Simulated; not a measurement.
# Bi2O3: a line through an energy map

One line of a two-coordinate grid on Bi2O3 (P-3m1, No. 164; 5 atoms in the cell): shift of Bi1 along [0 0 1] is varied, at c/a of the conventional cell at fixed volume = 1.710.

Method: DFT PBE, scalar-relativistic, plane waves, PAW.

**1. The structure to begin with**

The structure is trigonal, space group P-3m1 (No. 164). The conventional cell has a = 3.886 Å, b = 3.886 Å, c = 6.040 Å, α = 90.00°, β = 90.00°, γ = 120.00°. Bi (site symmetry 3m) has 7 O at 2.33 to 2.69 Å as nearest neighbours. O (site symmetry 3m) has 4 Bi at 2.33 to 2.37 Å as nearest neighbours. O (site symmetry -3m) has 6 Bi at 2.69 Å as nearest neighbours.

Coordinates:

```cif
data_structure
_symmetry_space_group_name_H-M 'P-3m1'
_symmetry_Int_Tables_number 164
_cell_length_a 3.8865
_cell_length_b 3.8865
_cell_length_c 6.0400
_cell_angle_alpha 90.000
_cell_angle_beta 90.000
_cell_angle_gamma 120.000
_cell_volume 79.01
loop_
_atom_site_label
_atom_site_type_symbol
_atom_site_symmetry_multiplicity
_atom_site_Wyckoff_symbol
_atom_site_fract_x
_atom_site_fract_y
_atom_site_fract_z
_atom_site_occupancy
Bi1 Bi 2 d 0.66667 0.33333 0.75522 1
O1 O 2 d 0.66667 0.33333 0.36867 1
O2 O 1 a 0.00000 0.00000 0.00000 1
```

It goes back to a database entry, which need not be the stable form.

It is the result of an earlier relaxation at this level (volume 15.80 Å³/atom; gap on the mesh: 1.24 eV).

**2. The scan**

Atoms count from 1 in the order of the input.

The energy is mapped over a free internal coordinate and the cell.

- shift of Bi1 along [0 0 1], its symmetry partners moved as symmetry demands (measured in the relaxed cell): 5 values from −0.28 to 0.28 Å
- c/a of the conventional cell at fixed volume: 5 values from 1.243 to 1.865

Nothing else is relaxed (all other coordinates fixed). Energies count from the relaxed crystal. Points are written as (first, second).

**3. Grid point (−0.28 Å, 1.710)**

Input file input.yaml:

```yaml
crystal:
  lattice:
    - [3.7649479875, 0.0, 0.0]
    - [-1.8824739937, 3.2605406011, 0.0]
    - [0.0, 0.0, 6.4361785847]
  atoms:
    - { symbol: Bi, position: [0.6666666667, 0.3333333333, 0.7088636944] }
    - { symbol: Bi, position: [0.3333333333, 0.6666666667, 0.2911363056] }
    - { symbol: O, position: [0.6666666667, 0.3333333333, 0.3686653869] }
    - { symbol: O, position: [0.3333333333, 0.6666666667, 0.6313346131] }
    - { symbol: O, position: [0.0, 0.0, 0.0] }
basis:
  ecutwfc: 520.0
kpoints:
  mp_grid: { grid: [9, 9, 6] }
hamiltonian:
  xc: pbe
scf:
  occupations: { method: gaussian, width: 0.05 }
output:
  forces: true
  stress: true
  eigenvalues: true
```

On the command line:

```sh
> dft run input.yaml --threads 1 --pin off --max-ram 2048MiB --backend cpu --events-out ev --progress --plain --runs-dir out
```

The program printed, cut to the lines that bear on the results:

```text
Warning: RAYON_NUM_THREADS=1 ignored (pool sized by the plan → 1); use --threads N
[...]
Pseudopotentials: kind: paw
Pseudopotential: Bi, paw, valence charge 15, recommended cutoff 420 eV (normal), Bi.paw
Pseudopotential: O, paw, valence charge 6, recommended cutoff 420 eV (normal), O.paw
Functional definition: PBE
[...]
Crystal: 5 atoms, lattice volume = 79.009 Å³
Basis set: ecut = 520 eV, 2057 PW (Γ), exchange–correlation on 60×60×96 points (8 copies of the dense FFT grid, shifted against one another)
Bands: 29, of which v1, the nominal top of the filled ones, is band 24 counted from 1 (23 counted from 0)
Symmetry: 12 space group operations
Space group: P-3m1 (ITA 164), of the structure as read, at distance tolerance 4.3e-5 Å
k-points: 62 of 486
[...]
SCF iter   1: F=—  HF=-26491.839412 eV  |F-HF|=—  |Δ(HF+E_count)|=         —  Δρ=3.20e-3  dr2=9.46e-3  ethr=1.77e-3  ⟨swp⟩=6.6  Hψ=7871  notcnv=0
[...]
SCF iter   8: F=-26491.840366 eV  HF=-26491.840366 eV  |F-HF|=8.84e-9  |Δ(HF+E_count)|=   1.19e-7  Δρ=3.11e-6  dr2=7.42e-9  ethr=2.08e-10  ⟨swp⟩=5.6  Hψ=7312  notcnv=0
[...]
SCF converged after 8 iterations
Free energy (F): -26491.840366 eV
[...]
E sigma→0 (E₀):  -26491.840366 eV
Fermi energy:    11.579799 eV
[...]
--- Forces (eV/Å), atoms counted from 1 ---
  atom   1  Bi     0.00000000    -0.00000000     5.84522237
  atom   2  Bi    -0.00000000     0.00000000    -5.84522237
  atom   3  O     -0.00000000    -0.00000000     0.21388854
  atom   4  O      0.00000000     0.00000000    -0.21388854
  atom   5  O      0.00000000     0.00000000     0.00000000
[...]
--- Stress (GPa, compression-positive) ---
       18.556155       0.000000       0.000000
        0.000000      18.556155      -0.000000
        0.000000      -0.000000       9.246107
  P = ⅓ Tr σ = 15.4528 GPa (154.528 kbar)
--- Band table (eV; the first three rows and the last of 62) ---
[...]
```

Wall time 7.9 s (1 thread of Arm Neoverse V2, shared host); peak memory 0.42 GiB.

Energy on the map's scale: 347 meV/atom.

**4. Grid point (−0.14 Å, 1.710)**

Edit input.yaml of step 3 so:

```diff
@@ -6,4 +6,4 @@
   atoms:
-    - { symbol: Bi, position: [0.6666666667, 0.3333333333, 0.7088636944] }
-    - { symbol: Bi, position: [0.3333333333, 0.6666666667, 0.2911363056] }
+    - { symbol: Bi, position: [0.6666666667, 0.3333333333, 0.7320426793] }
+    - { symbol: Bi, position: [0.3333333333, 0.6666666667, 0.2679573207] }
     - { symbol: O, position: [0.6666666667, 0.3333333333, 0.3686653869] }
```

On the command line:

```sh
> dft run input.yaml --threads 1 --pin off --max-ram 2048MiB --backend cpu --events-out ev --progress --plain --runs-dir out
```

The program printed, cut to the lines that bear on the results:

```text
Warning: RAYON_NUM_THREADS=1 ignored (pool sized by the plan → 1); use --threads N
[...]
Pseudopotentials: kind: paw
Pseudopotential: Bi, paw, valence charge 15, recommended cutoff 420 eV (normal), Bi.paw
Pseudopotential: O, paw, valence charge 6, recommended cutoff 420 eV (normal), O.paw
Functional definition: PBE
[...]
Crystal: 5 atoms, lattice volume = 79.009 Å³
Basis set: ecut = 520 eV, 2057 PW (Γ), exchange–correlation on 60×60×96 points (8 copies of the dense FFT grid, shifted against one another)
Bands: 29, of which v1, the nominal top of the filled ones, is band 24 counted from 1 (23 counted from 0)
Symmetry: 12 space group operations
Space group: P-3m1 (ITA 164), of the structure as read, at distance tolerance 4.3e-5 Å
k-points: 62 of 486
[...]
SCF iter   1: F=—  HF=-26493.085609 eV  |F-HF|=—  |Δ(HF+E_count)|=         —  Δρ=3.24e-3  dr2=7.76e-3  ethr=1.77e-3  ⟨swp⟩=6.5  Hψ=8124  notcnv=0
[...]
SCF converged after 7 iterations
Free energy (F): -26493.085264 eV
[...]
E sigma→0 (E₀):  -26493.085264 eV
Fermi energy:    11.453011 eV
[...]
--- Forces (eV/Å), atoms counted from 1 ---
  atom   1  Bi     0.00000000    -0.00000000     2.62453347
  atom   2  Bi    -0.00000000     0.00000000    -2.62453347
  atom   3  O     -0.00000000    -0.00000000     0.59101792
  atom   4  O      0.00000000     0.00000000    -0.59101792
  atom   5  O     -0.00000000     0.00000000     0.00000000
[...]
--- Stress (GPa, compression-positive) ---
        9.822525       0.000000      -0.000000
        0.000000       9.822525       0.000000
       -0.000000       0.000000       0.545333
  P = ⅓ Tr σ = 6.7301 GPa (67.301 kbar)
--- Band table (eV; the first three rows and the last of 62) ---
  k-point 0: bands = ["-12.0500", "-11.8812", "-11.8812", "-11.8786", "-11.8786", "-11.8689", "-11.8047", "-11.8047", "-11.7606", "-11.7606", "-9.0214", "-7.0929", "-5.1061", "0.9694", "3.0482", "5.7717", "6.3843", "6.3843", "7.5005", "7.5005", "8.8098", "9.7436", "9.7436", "10.4328", [...]
[...]
```

Wall time 9.8 s (1 thread of Arm Neoverse V2, shared host); peak memory 0.43 GiB.

That is 98 meV/atom from the zero.

**5. Grid point (0.00 Å, 1.710)**

Edit input.yaml of step 4 so:

```diff
@@ -6,4 +6,4 @@
   atoms:
-    - { symbol: Bi, position: [0.6666666667, 0.3333333333, 0.7320426793] }
-    - { symbol: Bi, position: [0.3333333333, 0.6666666667, 0.2679573207] }
+    - { symbol: Bi, position: [0.6666666667, 0.3333333333, 0.7552216642] }
+    - { symbol: Bi, position: [0.3333333333, 0.6666666667, 0.2447783358] }
     - { symbol: O, position: [0.6666666667, 0.3333333333, 0.3686653869] }
```

On the command line:

```sh
> dft run input.yaml --threads 1 --pin off --max-ram 2048MiB --backend cpu --events-out ev --progress --plain --runs-dir out
```

The program printed, cut to the lines that bear on the results:

```text
Warning: RAYON_NUM_THREADS=1 ignored (pool sized by the plan → 1); use --threads N
[...]
Pseudopotentials: kind: paw
Pseudopotential: Bi, paw, valence charge 15, recommended cutoff 420 eV (normal), Bi.paw
Pseudopotential: O, paw, valence charge 6, recommended cutoff 420 eV (normal), O.paw
Functional definition: PBE
[...]
Crystal: 5 atoms, lattice volume = 79.009 Å³
Basis set: ecut = 520 eV, 2057 PW (Γ), exchange–correlation on 60×60×96 points (8 copies of the dense FFT grid, shifted against one another)
Bands: 29, of which v1, the nominal top of the filled ones, is band 24 counted from 1 (23 counted from 0)
Symmetry: 12 space group operations
Space group: P-3m1 (ITA 164), of the structure as read, at distance tolerance 4.3e-5 Å
k-points: 62 of 486
[...]
SCF iter   1: F=—  HF=-26493.471412 eV  |F-HF|=—  |Δ(HF+E_count)|=         —  Δρ=3.50e-3  dr2=5.93e-3  ethr=1.77e-3  ⟨swp⟩=6.5  Hψ=8237  notcnv=0
[...]
SCF converged after 7 iterations
Free energy (F): -26493.469907 eV
[...]
E sigma→0 (E₀):  -26493.469907 eV
Fermi energy:    11.217174 eV
[...]
--- Forces (eV/Å), atoms counted from 1 ---
  atom   1  Bi    -0.00000000    -0.00000000     0.04329632
  atom   2  Bi     0.00000000     0.00000000    -0.04329632
  atom   3  O     -0.00000000    -0.00000000     0.20857656
  atom   4  O      0.00000000     0.00000000    -0.20857656
  atom   5  O      0.00000000    -0.00000000     0.00000000
[...]
--- Stress (GPa, compression-positive) ---
        3.707912       0.000000      -0.000000
        0.000000       3.707912       0.000000
       -0.000000       0.000000      -2.913177
  P = ⅓ Tr σ = 1.5009 GPa (15.009 kbar)
--- Band table (eV; the first three rows and the last of 62) ---
  k-point 0: bands = ["-11.9372", "-11.8699", "-11.8463", "-11.8463", "-11.8420", "-11.8420", "-11.8122", "-11.8122", "-11.7763", "-11.7763", "-8.2117", "-6.6661", "-5.8708", "1.1142", "2.6305", "6.6404", "7.1313", "7.1313", "8.1144", "8.1144", "8.8066", "8.8995", "8.8995", "10.4525", [...]
[...]
```

Wall time 7.8 s (1 thread of Arm Neoverse V2, shared host); peak memory 0.42 GiB.

Energy on the map's scale: 21 meV/atom.

**6. Grid point (0.14 Å, 1.710)**

Edit input.yaml of step 5 so:

```diff
@@ -6,4 +6,4 @@
   atoms:
-    - { symbol: Bi, position: [0.6666666667, 0.3333333333, 0.7552216642] }
-    - { symbol: Bi, position: [0.3333333333, 0.6666666667, 0.2447783358] }
+    - { symbol: Bi, position: [0.6666666667, 0.3333333333, 0.7784006491] }
+    - { symbol: Bi, position: [0.3333333333, 0.6666666667, 0.2215993509] }
     - { symbol: O, position: [0.6666666667, 0.3333333333, 0.3686653869] }
@@ -23 +23,5 @@
   eigenvalues: true
+  write_density: true
+  write_potential: true
+  elf: true
+  volumetric_format: npy
```

On the command line:

```sh
> dft run input.yaml --threads 1 --pin off --max-ram 2048MiB --backend cpu --events-out ev --progress --plain --runs-dir out
```

The program printed, cut to the lines that bear on the results:

```text
Warning: RAYON_NUM_THREADS=1 ignored (pool sized by the plan → 1); use --threads N
[...]
Pseudopotentials: kind: paw
Pseudopotential: Bi, paw, valence charge 15, recommended cutoff 420 eV (normal), Bi.paw
Pseudopotential: O, paw, valence charge 6, recommended cutoff 420 eV (normal), O.paw
Functional definition: PBE
[...]
Crystal: 5 atoms, lattice volume = 79.009 Å³
Basis set: ecut = 520 eV, 2057 PW (Γ), exchange–correlation on 60×60×96 points (8 copies of the dense FFT grid, shifted against one another)
Bands: 29, of which v1, the nominal top of the filled ones, is band 24 counted from 1 (23 counted from 0)
Symmetry: 12 space group operations
Space group: P-3m1 (ITA 164), of the structure as read, at distance tolerance 4.3e-5 Å
k-points: 62 of 486
[...]
SCF iter   1: F=—  HF=-26493.158633 eV  |F-HF|=—  |Δ(HF+E_count)|=         —  Δρ=4.34e-3  dr2=1.20e-2  ethr=1.77e-3  ⟨swp⟩=6.5  Hψ=8264  notcnv=0
[...]
SCF iter   8: F=-26493.156525 eV  HF=-26493.156525 eV  |F-HF|=5.44e-9  |Δ(HF+E_count)|=   1.19e-7  Δρ=5.07e-6  dr2=2.17e-8  ethr=2.08e-10  ⟨swp⟩=13.9  Hψ=15574  notcnv=0
[...]
SCF converged after 8 iterations
Free energy (F): -26493.156525 eV
[...]
E sigma→0 (E₀):  -26493.156525 eV
Fermi energy:    11.102792 eV
[...]
--- Forces (eV/Å), atoms counted from 1 ---
  atom   1  Bi    -0.00000000    -0.00000000    -2.08189709
  atom   2  Bi     0.00000000     0.00000000     2.08189709
  atom   3  O     -0.00000000     0.00000000    -0.58168433
  atom   4  O      0.00000000     0.00000000     0.58168433
  atom   5  O      0.00000000     0.00000000     0.00000000
[...]
--- Stress (GPa, compression-positive) ---
        0.533214       0.000000      -0.000000
        0.000000       0.533214       0.000000
       -0.000000       0.000000      -3.385340
  P = ⅓ Tr σ = -0.7730 GPa (-7.730 kbar)
--- Band table (eV; the first three rows and the last of 62) ---
[...]
```

Run time: 11 s. Hardware: 1 thread of Arm Neoverse V2, shared host; peak memory 0.42 GiB.

Density in the ac plane at y = 0.333 (fractional), which holds Bi and O.

Ten even steps from ' ' (0.05 e/Å³) to '@' (7.29 e/Å³):
```
                            
                ..::::..    
              ::++****==..  
            ..==##@@@@**--  
            ..==##@@@@**--  
              ::==**++--..  
                ..::....    
                            
                            
                            
                ::----..    
              ::++%%##==..  
              ::**@@%%==..  
              ..::====::    
                  ....      
                            
                            
                            
                            
                            
```
Columns run along a and rows up along c, over one cell in 14 and 20 even steps from the bottom left corner. Atoms in the plane (fractional): Bi at (0.67, 0.78), O at (0.67, 0.37).

ELF in the same plane.

Ten even steps from '0' (0.04) to '9' (0.83):
```
12332113455421
11111135555542
10000245312454
20001353121244
21111243111244
12332234322443
13543123444431
13543101222110
01331000122100
00000014788630
00000148999973
10000279867995
11111279856995
12332258999973
23433225788742
23333212344311
12222100000001
11111100000000
12221100000000
23432101222111
```
Columns run along a and rows up along c, over one cell in 14 and 20 even steps from the bottom left corner. Atoms in the plane (fractional): Bi at (0.67, 0.78), O at (0.67, 0.37).

Both are smooth PAW fields of the valence electrons: close to the nuclei they are not physical.

Outside the cores ELF peaks at 0.85 in the shell around O, 0.6 Å from O.

That is 84 meV/atom from the zero.

**7. Point (0.28 Å, 1.710)**

Edit input.yaml of step 6 so:

```diff
@@ -6,4 +6,4 @@
   atoms:
-    - { symbol: Bi, position: [0.6666666667, 0.3333333333, 0.7784006491] }
-    - { symbol: Bi, position: [0.3333333333, 0.6666666667, 0.2215993509] }
+    - { symbol: Bi, position: [0.6666666667, 0.3333333333, 0.801579634] }
+    - { symbol: Bi, position: [0.3333333333, 0.6666666667, 0.198420366] }
     - { symbol: O, position: [0.6666666667, 0.3333333333, 0.3686653869] }
@@ -23,5 +23 @@
   eigenvalues: true
-  write_density: true
-  write_potential: true
-  elf: true
-  volumetric_format: npy
```

On the command line:

```sh
> dft run input.yaml --threads 1 --pin off --max-ram 2048MiB --backend cpu --events-out ev --progress --plain --runs-dir out
```

The program printed, cut to the lines that bear on the results:

```text
Warning: RAYON_NUM_THREADS=1 ignored (pool sized by the plan → 1); use --threads N
[...]
Pseudopotentials: kind: paw
Pseudopotential: Bi, paw, valence charge 15, recommended cutoff 420 eV (normal), Bi.paw
Pseudopotential: O, paw, valence charge 6, recommended cutoff 420 eV (normal), O.paw
Functional definition: PBE
[...]
Crystal: 5 atoms, lattice volume = 79.009 Å³
Basis set: ecut = 520 eV, 2057 PW (Γ), exchange–correlation on 60×60×96 points (8 copies of the dense FFT grid, shifted against one another)
Bands: 29, of which v1, the nominal top of the filled ones, is band 24 counted from 1 (23 counted from 0)
Symmetry: 12 space group operations
Space group: P-3m1 (ITA 164), of the structure as read, at distance tolerance 4.3e-5 Å
k-points: 62 of 486
[...]
SCF iter   1: F=—  HF=-26492.259155 eV  |F-HF|=—  |Δ(HF+E_count)|=         —  Δρ=5.83e-3  dr2=4.14e-2  ethr=1.77e-3  ⟨swp⟩=6.8  Hψ=8313  notcnv=0
[...]
SCF converged after 8 iterations
Free energy (F): -26492.253636 eV
[...]
E sigma→0 (E₀):  -26492.253636 eV
Fermi energy:    10.863226 eV
[...]
--- Forces (eV/Å), atoms counted from 1 ---
  atom   1  Bi    -0.00000000     0.00000000    -3.94956885
  atom   2  Bi     0.00000000    -0.00000000     3.94956885
  atom   3  O     -0.00000000     0.00000000    -1.51026043
  atom   4  O      0.00000000     0.00000000     1.51026043
  atom   5  O     -0.00000000     0.00000000     0.00000000
[...]
--- Stress (GPa, compression-positive) ---
        0.620585       0.000000      -0.000000
        0.000000       0.620585       0.000000
       -0.000000       0.000000      -2.253476
  P = ⅓ Tr σ = -0.3374 GPa (-3.374 kbar)
--- Band table (eV; the first three rows and the last of 62) ---
  k-point 0: bands = ["-12.2187", "-12.2101", "-12.2101", "-12.1756", "-12.1587", "-12.1587", "-12.0989", "-12.0989", "-12.0743", "-12.0743", "-8.1516", "-6.5574", "-5.9909", "1.0718", "1.4374", "7.1231", "7.1231", "7.9786", "8.1416", "8.1416", "8.4726", "9.0196", "9.0196", "10.4182", [...]
[...]
```

Run time: 8.7 s. Hardware: 1 thread of Arm Neoverse V2, shared host; peak memory 0.43 GiB.

On the map this point reads 265 meV/atom.

**8. What came out**

| shift of Bi1 along [0 0 1], its symmetry partners moved as symmetry demands (measured in the relaxed cell) (Å) | step | energy (meV/atom) | slope (meV/atom per Å) | pressure (GPa) | band gap on the k-mesh (eV) | largest force on an atom (eV/Å) |
| --- | --- | --- | --- | --- | --- | --- |
| −0.28 | 3 | 347 | −2491 | 15.5 | 1.32 | 5.84 |
| −0.14 | 4 | 98 | −1119 | 6.7 | 1.45 | 2.62 |
| 0.00 | 5 | 21 | −18 | 1.5 | 1.14 | 0.21 |
| 0.14 | 6 | 84 | 887 | −0.8 | 0.95 | 2.08 |
| 0.28 | 7 | 265 | 1683 | −0.3 | 0.54 | 3.95 |

Energies count from the relaxed crystal. Slopes come from the forces and the stress, not from differences of energies.

In words: The lowest point of the line is at 0.00 Å, 21 meV/atom from the zero. Energies and slopes round the minimum, fitted together, put the minimum at 0.003 Å, with a curvature of about 7100 meV/atom per Å². The well is lopsided: two grid steps out, the energy rises by 326 meV/atom towards smaller values and 243 meV/atom towards larger ones. The highest point, at −0.28 Å, lies 326 meV/atom above the lowest. This is one cut through a surface in two coordinates; the map's lowest point lies off it. Spin-orbit coupling is left out, which matters for the bands of Bi.
